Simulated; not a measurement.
MgRh: pressure and energy less free atoms against volume scale

Periodic Kohn-Sham DFT of a crystal at fixed atoms, scaled to volume_scale times the given cell; pressure positive in compression, energy less spherical unpolarised free atoms, largest_vzz the field gradient of largest size among the nuclei. The results are calculated, by an electronic-structure code.

The cell before it is scaled or strained (space group Pm-3m, No. 221):
```
MgRh
1.0
      3.0992     0.0000     0.0000
      0.0000     3.0992     0.0000
      0.0000     0.0000     3.0992
Mg Rh
1 1
Direct
  0.00000 0.00000 0.00000
  0.50000 0.50000 0.50000
```

Settings of every row: method all-electron LAPW; functional LDA; relativity scalar; k mesh 13x13x13; filling fermi-dirac; smearing width 0.05 eV; basis error target 0.25 meV/atom; nucleus gaussian.

Atom start moment: 0 on all atoms.

| row | volume scale | V (Å³/atom) | pressure (GPa) | energy less free atoms (eV/atom) |
| --- | --- | --- | --- | --- |
| 1 | 0.94 | 13.991 | 1.716 | -5.657 |
| 2 | 0.96 | 14.289 | -1.25 | -5.6574 |
| 3 | 0.98 | 14.586 | ? | ? |
| 4 | 0.99 | 14.735 | -5.102 | -5.6484 |
| 5 | 1 | 14.884 | -6.245 | -5.6431 |
| 6 | 1.01 | 15.033 | -7.322 | -5.6368 |
| 7 | 1.02 | 15.182 | -8.34 | -5.6295 |
| 8 | 1.04 | 15.479 | -10.204 | -5.6123 |
| 9 | 1.06 | 15.777 | -11.863 | -5.5917 |

Question: what pressure and energy less free atoms should row 3 give?

Worked fit of pressure. Take u = (V_r/V)^(2/3) − 1 with V_r = 14.959 Å³ an atom, which is twice the finite (Eulerian) strain; such expansions in the strain, on which the Birch-Murnaghan equation of state is built, carry the rest volume and the bulk modulus. The shown rows have u = 0.04561, 0.03102, 0.01011, 0.00336, -0.00328, -0.00982, -0.02252, -0.03487. Least squares give pressure = −6.7954 + 162.513 × u + 508.23 × u² + 448 × u³ GPa; a parabola predicts inner rows, each left out in turn, worse (root mean square 0.0074 against 0.0031 GPa). The rows lie off it by -0.001, 0.002, -0.002, -0.001, 0.001, 0.003, -0.001, 0.000. The pressure vanishes at u = 0.0373, or V = 14.16 Å³ an atom, and there the bulk modulus at fixed shape and fractions is B = −V dP/dV = (2/3)(1 + u) dP/du = 140 GPa. The withheld row has u = 0.01698, so the fit gives −6.7954 + 162.513 × (0.01698) + 508.23 × (0.01698)² + 448 × (0.01698)³ = -3.887 GPa.

The calculation gave -3.892 GPa. The fit lies 0.005 GPa (0.037 % of the column's range) above it; its largest miss of a shown row is 0.003 GPa.

Worked fit of energy less free atoms. Take u = (V_r/V)^(2/3) − 1 with V_r = 14.959 Å³ an atom, which is twice the finite (Eulerian) strain; such expansions in the strain, on which the Birch-Murnaghan equation of state is built, carry the rest volume and the bulk modulus. The shown rows have u = 0.04561, 0.03102, 0.01011, 0.00336, -0.00328, -0.00982, -0.02252, -0.03487. Least squares give energy less free atoms = −5.64006 − 0.9519 × u + 12.579 × u² + 3.2 × u³ eV/atom; a parabola predicts inner rows, each left out in turn, worse (root mean square 5.3e-05 against 2e-05 eV/atom). All shown rows lie on it to the printed digit. Its lowest point lies at u = 0.0373, or V = 14.16 Å³ an atom, and the curvature there gives the bulk modulus at fixed shape and fractions, B = (4/9)(1 + u)² E″(u)/V = 140 GPa. The withheld row has u = 0.01698, so the fit gives −5.64006 − 0.9519 × (0.01698) + 12.579 × (0.01698)² + 3.2 × (0.01698)³ = -5.6526 eV/atom.

The calculation gave -5.6526 eV/atom. The fit meets it to the printed digit.

Timing: 9 timed runs behind this (inputs of 2 atoms) took 9.9 to 30 s of wall time each (median 11 s), on one thread of Arm Neoverse V1 or Intel Xeon 6975P-C (Granite Rapids). Launch command: `dft run input.yaml --threads 1 --pin off --max-ram 3072MiB --backend cpu --events-out ev --progress --plain --runs-dir out`. The hosts were shared with other jobs. The program was a development build.
